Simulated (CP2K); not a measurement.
# Cu (Fm-3m) in CP2K: notebook, part 2 of 2

CP2K 2026.2. The steps go on from the part before.

## (4) Band structure, PBE

The input, cu_bands.inp:

```
&GLOBAL
  PROJECT cu_bands
  RUN_TYPE ENERGY_FORCE
  PRINT_LEVEL LOW
&END GLOBAL
&FORCE_EVAL
  METHOD QS
  STRESS_TENSOR ANALYTICAL
  &DFT
    BASIS_SET_FILE_NAME BASIS_MOLOPT_UZH
    POTENTIAL_FILE_NAME POTENTIAL_UZH
    &MGRID
      CUTOFF 450
      REL_CUTOFF 60
      NGRIDS 4
    &END MGRID
    &QS
      METHOD GPW
      EPS_DEFAULT 1.0E-10
    &END QS
    &KPOINTS
      SCHEME MONKHORST-PACK 13 13 13
      GAMMA_CENTERED T
      SYMMETRY T
      SYMMETRY_BACKEND SPGLIB
    &END KPOINTS
    &SCF
      SCF_GUESS ATOMIC
      EPS_SCF 1.0E-6
      MAX_SCF 100
      ADDED_MOS 11
      CHOLESKY OFF
      EPS_EIGVAL 1.0E-7
      &DIAGONALIZATION ON
        ALGORITHM STANDARD
      &END DIAGONALIZATION
      &MIXING ON
        METHOD BROYDEN_MIXING
        ALPHA 0.4
        BETA 1.5
        NBUFFER 8
      &END MIXING
      &SMEAR ON
        METHOD FERMI_DIRAC
        ELECTRONIC_TEMPERATURE [K] 580.226
      &END SMEAR
    &END SCF
    &XC
      &XC_FUNCTIONAL PBE
      &END XC_FUNCTIONAL
    &END XC
    &PRINT
      &KPOINTS ON
      &END KPOINTS
      &MULLIKEN ON
      &END MULLIKEN
      &MO ON
        ENERGIES T
        OCCUPATION_NUMBERS T
        &EACH
          QS_SCF 0
        &END EACH
        ADD_LAST NUMERIC
      &END MO
      &BAND_STRUCTURE
        FILE_NAME bands.bs
        ADDED_MOS 6
        &KPOINT_SET
          UNITS B_VECTOR
          NPOINTS 8
          SPECIAL_POINT GAMMA 0.00000000 0.00000000 0.00000000
          SPECIAL_POINT X 0.50000000 0.00000000 0.50000000
          SPECIAL_POINT W 0.50000000 0.25000000 0.75000000
          SPECIAL_POINT K 0.37500000 0.37500000 0.75000000
          SPECIAL_POINT GAMMA 0.00000000 0.00000000 0.00000000
          SPECIAL_POINT L 0.50000000 0.50000000 0.50000000
          SPECIAL_POINT U 0.62500000 0.25000000 0.62500000
          SPECIAL_POINT W 0.50000000 0.25000000 0.75000000
          SPECIAL_POINT L 0.50000000 0.50000000 0.50000000
          SPECIAL_POINT K 0.37500000 0.37500000 0.75000000
        &END KPOINT_SET
        &KPOINT_SET
          UNITS B_VECTOR
          NPOINTS 8
          SPECIAL_POINT U 0.62500000 0.25000000 0.62500000
          SPECIAL_POINT X 0.50000000 0.00000000 0.50000000
        &END KPOINT_SET
      &END BAND_STRUCTURE
    &END PRINT
  &END DFT
  &SUBSYS
    &CELL
      A 2.5561910140 0.0000000000 0.0000000000
      B 1.2780955070 2.2137263550 0.0000000000
      C 1.2780955070 0.7379087850 2.0871212231
      PERIODIC XYZ
    &END CELL
    &COORD
      SCALED
      Cu  0.0000000000 0.0000000000 0.0000000000
    &END COORD
    &KIND Cu
      BASIS_SET DZVP-MOLOPT-PBE-GTH-q11
      POTENTIAL GTH-PBE-q11
    &END KIND
    &PRINT
      &ATOMIC_COORDINATES ON
      &END ATOMIC_COORDINATES
      &CELL ON
      &END CELL
    &END PRINT
  &END SUBSYS
  &PRINT
    &FORCES ON
    &END FORCES
    &STRESS_TENSOR ON
    &END STRESS_TENSOR
  &END PRINT
&END FORCE_EVAL
```

Potentials or basis: POTENTIAL_UZH Cu GTH-PBE-q11; DZVP-MOLOPT-PBE-GTH basis.

Started as:

```console
OMP_NUM_THREADS=1 cp2k.psmp -i cu_bands.inp -o cu_bands.out
```

cu_bands.out:

```text

 CP2K| version string:                                       CP2K version 2026.2
 CP2K| Input file name                                              cu_bands.inp

 GLOBAL| Force Environment number                                              1
 GLOBAL| Basis set file name                                    BASIS_MOLOPT_UZH
 GLOBAL| Potential file name                                       POTENTIAL_UZH
 GLOBAL| MM Potential file name                                     MM_POTENTIAL
 GLOBAL| Coordinate file name                                      __STD_INPUT__
 GLOBAL| Method name                                                        CP2K
 GLOBAL| Project name                                                   cu_bands
 GLOBAL| Run type                                                   ENERGY_FORCE
 GLOBAL| FFT library                                                       FFTW3
 GLOBAL| Diagonalization library                                       ScaLAPACK
 GLOBAL| Cholesky decomposition library                                ScaLAPACK
 GLOBAL| DGEMM library                                                      BLAS
 GLOBAL| Direct generalized diagonalization requested                          F
 GLOBAL| Matrix multiplication library                                 ScaLAPACK
 GLOBAL| Global print level                                                  LOW
 GLOBAL| Total number of message passing processes                             1
 GLOBAL| Number of threads for this process                                    1
 GLOBAL| CPU model name                                                  UNKNOWN

 CELL| Volume [angstrom^3]:                                            11.810408
 CELL| Vector a [angstrom]:       2.556     0.000     0.000   |a| =     2.556191
 CELL| Vector b [angstrom]:       1.278     2.214     0.000   |b| =     2.556191
 CELL| Vector c [angstrom]:       1.278     0.738     2.087   |c| =     2.556191
 CELL| Angle (b,c), alpha [degree]:                                    60.000000
 CELL| Angle (a,c), beta  [degree]:                                    60.000000
 CELL| Angle (a,b), gamma [degree]:                                    60.000000
 CELL| Numerically orthorhombic:                                              NO
 CELL| Periodicity                                                           XYZ

 CELL_REF| Volume [angstrom^3]:                                        11.810408
 CELL_REF| Vector a [angstrom     2.556     0.000     0.000   |a| =     2.556191
 CELL_REF| Vector b [angstrom     1.278     2.214     0.000   |b| =     2.556191
 CELL_REF| Vector c [angstrom     1.278     0.738     2.087   |c| =     2.556191
 CELL_REF| Angle (b,c), alpha [degree]:                                60.000000
 CELL_REF| Angle (a,c), beta  [degree]:                                60.000000
 CELL_REF| Angle (a,b), gamma [degree]:                                60.000000
 CELL_REF| Numerically orthorhombic:                                          NO
 CELL_REF| Periodicity                                                       XYZ
[... 9 lines left out ...]
 TOTAL NUMBERS AND MAXIMUM NUMBERS

  Total number of            - Atomic kinds:                                   1
                             - Atoms:                                          1
                             - Shell sets:                                     1
                             - Shells:                                         7
                             - Primitive Cartesian functions:                  6
                             - Cartesian basis functions:                     30
                             - Spherical basis functions:                     25

  Maximum angular momentum of the orbital basis functions:                     3

 MODULE QUICKSTEP: ATOMIC COORDINATES IN ANGSTROM

   Atom Kind Element         X             Y             Z       Z(eff)     Mass
      1    1 Cu   29      0.000000      0.000000      0.000000  11.0000  63.5460

 SCF PARAMETERS         Density guess:                                    ATOMIC
[... 90 lines left out ...]
  Step     Update method      Convergence         Total energy    Change
  ------------------------------------------------------------------------------
     1 NoMix/Diag. 0.40E+00     1.17015275       -47.8410004196 -4.78E+01
     2 Broy./Diag. 0.40E+00     0.06323401       -47.0508868263  7.90E-01
     3 Broy./Diag. 0.40E+00     0.01574899       -47.6607131088 -6.10E-01
     4 Broy./Diag. 0.40E+00     0.00102638       -47.7830420362 -1.22E-01
     5 Broy./Diag. 0.40E+00     0.00187862       -47.7777673245  5.27E-03
     6 Broy./Diag. 0.40E+00     0.00092124       -47.7942824726 -1.65E-02
     7 Broy./Diag. 0.40E+00     0.00013425       -47.7916854014  2.60E-03
     8 Broy./Diag. 0.40E+00     0.00004581       -47.7926348794 -9.49E-04
     9 Broy./Diag. 0.40E+00     0.00001061       -47.7921731360  4.62E-04
    10 Broy./Diag. 0.40E+00     0.00000472       -47.7922235742 -5.04E-05
    11 Broy./Diag. 0.40E+00     0.00000021       -47.7922109447  1.26E-05

  *** SCF run converged in    11 steps ***

  Electronic density on regular grids:        -10.9999999868        0.0000000132
  Core density on regular grids:               10.9999999987       -0.0000000013
  Total charge density on r-space grids:        0.0000000119
  Total charge density g-space grids:           0.0000000119

  Overlap energy of the core charge distribution:               0.00000001460844
  Self energy of the core charge distribution:                -64.66825314045649
  Core Hamiltonian energy:                                     22.16949713468961
  Hartree energy:                                               2.42575512884209
  Exchange-correlation energy:                                 -7.71911159984027
  Electronic entropic energy:                                  -0.00009848256360
  Fermi energy:                                                 0.24575372964867

  Total energy:                                               -47.79221094467051
  Total energy (extrapolated to T->0):                        -47.79216170338871

 MO| EIGENVALUES AND OCCUPATION NUMBERS FOR K POINT 1
 MO|
 MO|  Index      Eigenvalue [a.u.]        Eigenvalue [eV]             Occupation
 MO|      1               0.050075               1.362615               2.000000
 MO|      2               0.126975               3.455167               2.000000
 MO|      3               0.126975               3.455173               2.000000
 MO|      4               0.180279               4.905637               2.000000
 MO|      5               0.180279               4.905637               2.000000
 MO|      6               0.188621               5.132644               2.000000
[... 298 lines left out ...]
 MO|      6               0.200640               5.459691               2.000000
[... 9 lines left out ...]
 MO|     16               2.175038              59.185787               0.000000
 MO|     17               2.351451              63.986225               0.000000
 MO| Sum:                                                              12.000000
 MO| E(Fermi):            0.245754 a.u.          6.687299 eV

 [... the levels of further k-points ...]

 !-----------------------------------------------------------------------------!
                     Mulliken Population Analysis

 #  Atom  Element  Kind  Atomic population                           Net charge
       1     Cu       1         11.000000                              0.000000
 # Total charge                             11.000000                  0.000000

 !-----------------------------------------------------------------------------!

 KPOINTS| Band Structure Calculation
 KPOINTS| Number of k-point sets                                               2
 KPOINTS| Number of added MOs/bands                                            6
 KPOINTS| Number of k-points in set    1                                      73
 KPOINTS| In units of b-vector [2pi/Bohr]
 KPOINTS| Special point     1       GAMMA     0.000000     0.000000     0.000000
 KPOINTS| Special point     2           X     0.500000     0.000000     0.500000
 KPOINTS| Special point     3           W     0.500000     0.250000     0.750000
 KPOINTS| Special point     4           K     0.375000     0.375000     0.750000
 KPOINTS| Special point     5       GAMMA     0.000000     0.000000     0.000000
 KPOINTS| Special point     6           L     0.500000     0.500000     0.500000
 KPOINTS| Special point     7           U     0.625000     0.250000     0.625000
 KPOINTS| Special point     8           W     0.500000     0.250000     0.750000
 KPOINTS| Special point     9           L     0.500000     0.500000     0.500000
 KPOINTS| Special point    10           K     0.375000     0.375000     0.750000
 KPOINTS| Number of k-points in set    2                                       9
 KPOINTS| In units of b-vector [2pi/Bohr]
 KPOINTS| Special point     1           U     0.625000     0.250000     0.625000
 KPOINTS| Special point     2           X     0.500000     0.000000     0.500000

 ENERGY| Total FORCE_EVAL ( QS ) energy [hartree]            -47.792213315609914

 FORCES| Atomic forces [hartree/bohr]
 FORCES|   Atom     x               y               z               |f|
 FORCES|      1  1.58712643E-15  1.35869664E-15  1.72956151E-15   2.71227024E-15
 FORCES| Sum     1.58712643E-15  1.35869664E-15  1.72956151E-15
 FORCES| Total atomic force                                       2.71227024E-15

 STRESS| Analytical stress tensor [bar]
 STRESS|                        x                   y                   z
 STRESS|      x        3.26087276519E+04  -1.45866134571E+01  -1.03061170304E+01
 STRESS|      y       -1.45866134571E+01   3.26255524116E+04  -5.92644775702E+00
 STRESS|      z       -1.03061170304E+01  -5.92644775702E+00   3.26297222537E+04
 STRESS| 1/3 Trace                                             3.26213341057E+04
 STRESS| Determinant                                           3.47140240399E+13

 STRESS| Eigenvectors and eigenvalues of the analytical stress tensor [bar]
 STRESS|                        1                   2                   3
 STRESS| Eigenvalues   3.25960979982E+04   3.26339177104E+04   3.26339866086E+04
 STRESS|      x           0.816483352047     -0.100911897491     -0.568481947625
 STRESS|      y           0.471416627692     -0.451954592214      0.757300079039
 STRESS|      z           0.333348614765      0.886314749692      0.321441854014
```

Results:

```
Free energy            : -1300.4923 eV
Pressure               : 3.3 GPa
Band gap on the k mesh : none (metal or under the smearing width)
```

Levels at the corners of the path, in eV from the Fermi level:
```tsv
point	band 3	band 4	band 5	band 6	band 7	band 8
Γ	-3.19	-3.19	-2.37	-2.37	23.95	25.23
X	-1.80	-1.60	-1.60	1.21	9.03	12.84
W	-3.72	-2.42	-1.60	6.08	6.08	8.59
K	-2.94	-2.24	-1.81	4.16	5.67	9.13
Γ	-3.19	-3.19	-2.37	-2.37	23.95	25.23
L	-3.24	-1.76	-1.76	-1.29	3.91	21.61
U	-2.94	-2.24	-1.81	4.16	5.67	9.13
W	-3.72	-2.42	-1.60	6.08	6.08	8.59
L	-3.24	-1.76	-1.76	-1.29	3.91	21.61
K	-2.94	-2.24	-1.81	4.16	5.67	9.13
U	-2.94	-2.24	-1.81	4.16	5.67	9.13
X	-1.80	-1.60	-1.60	1.21	9.03	12.84
```

Caveat: the basis of atomic orbitals isn't converged, which shifts pressures, moduli and gaps.

## (5) The runs side by side

```csv
potentials or basis,basis sets,potentials,ADDED_MOS,gap on the mesh (eV),pressure (GPa)
GTH_POTENTIALS Cu GTH-PBE-q11; SZV-MOLOPT-SR-GTH basis,Cu SZV-MOLOPT-SR-GTH-q11,Cu GTH-PBE-q11 of GTH_POTENTIALS,[3],none,10.2
GTH_POTENTIALS Cu GTH-PBE-q11; DZVP-MOLOPT-SR-GTH basis,Cu DZVP-MOLOPT-SR-GTH-q11,Cu GTH-PBE-q11 of GTH_POTENTIALS,[11],none,4.5
POTENTIAL_UZH Cu GTH-PBE-q11; DZVP-MOLOPT-PBE-GTH basis,Cu DZVP-MOLOPT-PBE-GTH-q11,Cu GTH-PBE-q11 of POTENTIAL_UZH,[11],none,3.3
```

Alike in all rows: task band structure; level PBE; no spin polarisation; cell as given; k mesh 13 × 13 × 13; smearing fermi-dirac 0.05 eV.

Caveats: the basis of atomic orbitals isn't converged, which shifts pressures, moduli and gaps; a minimal basis gives rough bond lengths, pressures and levels (some runs).

Absolute energies hang on the potentials; compare differences alone.
